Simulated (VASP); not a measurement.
Crystal: ScAs.

```
Sc As
1.0
     0.00000    2.73200    2.73200
     2.73200    0.00000    2.73200
     2.73200    2.73200    0.00000
Sc As
1 1
Direct
  0.00000 0.00000 0.00000
  0.50000 0.50000 0.50000
```

```yaml
Program: VASP 6.6.1
Task: relaxation of cell and atoms
Functional: LDA
Potentials_or_basis: VASP PAW LDA potentials, release 64 (Sc_sv, As)
Cutoff: 600 eV
k_mesh: 12 × 12 × 12
Occupations: methfessel-paxton, width 0.1 eV
Spin: no spin polarisation
```

At the start: pressure -4.9 GPa; volume 20.39 Å³/atom.

**Question.** How do energy, volume and symmetry change on relaxing?

**Answer.** Over 3 steps the energy falls by 17.9 meV/atom and the volume is 19.29 Å³/atom (-5.4 %); space group Fm-3m (No. 225, to 0.05 Å).

The path:
| step | energy change (eV) | largest force (eV/Å) | pressure (GPa) | volume (Å³) |
| --- | --- | --- | --- | --- |
| 1 | 0.0000 | 0.0000 | -4.95 | 40.78 |
| 2 | -0.0193 | 0.0000 | 3.89 | 37.18 |
| 3 | -0.0357 | 0.0000 | -0.02 | 38.58 |

Final structure:
```
Sc As
1.0
     0.00000    2.68182    2.68182
     2.68182    0.00000    2.68182
     2.68182    2.68182    0.00000
Sc As
1 1
Direct
  0.00000 0.00000 0.00000
  0.50000 0.50000 0.50000
```

The LDA cell relaxation behind this (2 atoms in its input) took 61 s on one MPI rank of Intel Xeon Platinum 8259CL (Skylake/Cascade Lake). The command was `mpirun -np 1 vasp_std > vasp.out`. The host was shared with other jobs.
